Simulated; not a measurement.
# ScAl: how settings move the results

The task here is to estimate one member of a computed series from the others.

Computed with an electronic-structure code (DFT PBEsol, scalar-relativistic, plane waves, PAW for the base; runs at other levels say so in their headings and inputs, unless a step's input says otherwise).

## The starting structure

The structure is cubic, space group Pm-3m (No. 221). Conventional cell: a = 3.370 Å, b = 3.370 Å, c = 3.370 Å, α = 90.00°, β = 90.00°, γ = 90.00°. Around Sc (site symmetry m-3m) lie 8 Al at 2.92 Å. Around Al (site symmetry m-3m) lie 8 Sc at 2.92 Å.

As a file:

```cif
data_structure
_symmetry_space_group_name_H-M 'Pm-3m'
_symmetry_Int_Tables_number 221
_cell_length_a 3.3703
_cell_length_b 3.3703
_cell_length_c 3.3703
_cell_angle_alpha 90.000
_cell_angle_beta 90.000
_cell_angle_gamma 90.000
_cell_volume 38.28
loop_
_atom_site_label
_atom_site_type_symbol
_atom_site_symmetry_multiplicity
_atom_site_Wyckoff_symbol
_atom_site_fract_x
_atom_site_fract_y
_atom_site_fract_z
_atom_site_occupancy
Sc1 Sc 1 b 0.50000 0.50000 0.50000 1
Al1 Al 1 a 0.00000 0.00000 0.00000 1
```

Source of the structure: the Materials Project (structure only). It is taken as it stands there.

Set-up of the first run:

Input file input.yaml:

```yaml
crystal:
  lattice:
    - [3.37034897, 0.0, 0.0]
    - [0.0, 3.37034897, 0.0]
    - [0.0, 0.0, 3.37034897]
  atoms:
    - { symbol: Sc, position: [0.5, 0.5, 0.5] }
    - { symbol: Al, position: [0.0, 0.0, 0.0] }
basis:
  ecutwfc: 420
kpoints:
  mp_grid: { grid: [6, 6, 6] }
hamiltonian:
  xc: pbesol
scf:
  occupations: { method: gaussian, width: 0.1 }
output:
  forces: true
  stress: true
  eigenvalues: true
```

The run is started by

```console
$ dft run input.yaml --threads 1 --pin off --max-ram 2560MiB --backend cpu --events-out ev --progress --plain --runs-dir out
```

Steps of the session up to this table: Quick check of gap, pressure and forces; Base run on a denser mesh; Relaxation, functional: LDA; Relaxation, functional: PBEsol; Relaxing with functional PBE; Relaxing with functional r2SCAN.

One table of the session follows, with a row left open; its other results are not shown here.

```
functional  a (Å)  volume (Å³/atom)
       LDA  3.308             18.09
    PBEsol  3.344             18.70
       PBE      ?                 ?
    r2SCAN  3.369             19.12
```

Q: Estimate the row for PBE from the others.

**Answer.** a (Å): 3.379; volume (Å³/atom): 19.29. In the column «a (Å)» it is the highest.

Wall times with 2 atoms in the input, where recorded: PBEsol single point (2 runs), 1.5 to 5.2 s each; PBE cell relaxation, 14 s; LDA cell relaxation, 14 s; PBEsol cell relaxation, 15 s; r2SCAN cell relaxation, 21 s. They ran on one thread of Intel Xeon Platinum 8259CL (Skylake/Cascade Lake). Each time covers all that its run computed. The hosts were shared, so the times are rough. The program was a development build.
